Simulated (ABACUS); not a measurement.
**ThTe under changes of volume**

One of the cells (28.267 Å³/atom); the others are scaled copies at fixed shape and fractional positions:

```
Th Te
1.0
     3.83800    0.00000    0.00000
     0.00000    3.83800    0.00000
     0.00000    0.00000    3.83800
Th Te
1 1
Direct
  0.50000 0.50000 0.50000
  0.00000 0.00000 0.00000
```

* Program: ABACUS 3.10.1
* Functional: PBE
* Potentials or basis: PseudoDojo NC SR 0.4.1 PBE standard, unnamed-code NC actinides
* Cutoff: 1129 eV
* Density cutoff: 4517 eV
* Basis: plane waves
* k mesh: 7 × 7 × 7
* Occupations: fermi-dirac, width 0.05 eV
* Spin: no spin polarisation

| volume (Å³/atom) | energy over the lowest point (meV/atom) | pressure (GPa) |
| --- | --- | --- |
| 27.137 | 22.93 | 5.3 |
| 27.702 | 7.96 | 3.2 |
| 28.267 | 0.00 | 1.3 |
| 29.398 | ? | ? |
| 29.963 | 11.49 | -3.3 |

Problem. What does the run at 29.398 Å³/atom give?

Solution. Energy over the lowest point 2.36 meV/atom; pressure -1.9 GPa.

Worked out: A Birch-Murnaghan fit of order 2 (a polynomial in V^(-2/3)) to the other rows has its minimum at 28.71 Å³/atom with B0 = V·E''(V) = 84 GPa. It gives 2.31 meV/atom at 29.398 Å³/atom, against the run's 2.36, and -dE/dV = -1.9 GPa, against -1.9.

Energies are extrapolated to zero smearing.

Caveats: there are fewer bands than atomic start orbitals, so a level may be missed at k points of high symmetry.

Timing: 5 timed runs behind this (PBE equation of state; inputs of 2 atoms) took 7.8 to 9.3 s of wall time each (median 8.9 s), on 4 MPI ranks of Intel Xeon 6975P-C (Granite Rapids). Launch command: `OMP_NUM_THREADS=1 mpirun -np 4 abacus > log`. The hosts were shared with other jobs, which can slow a run.
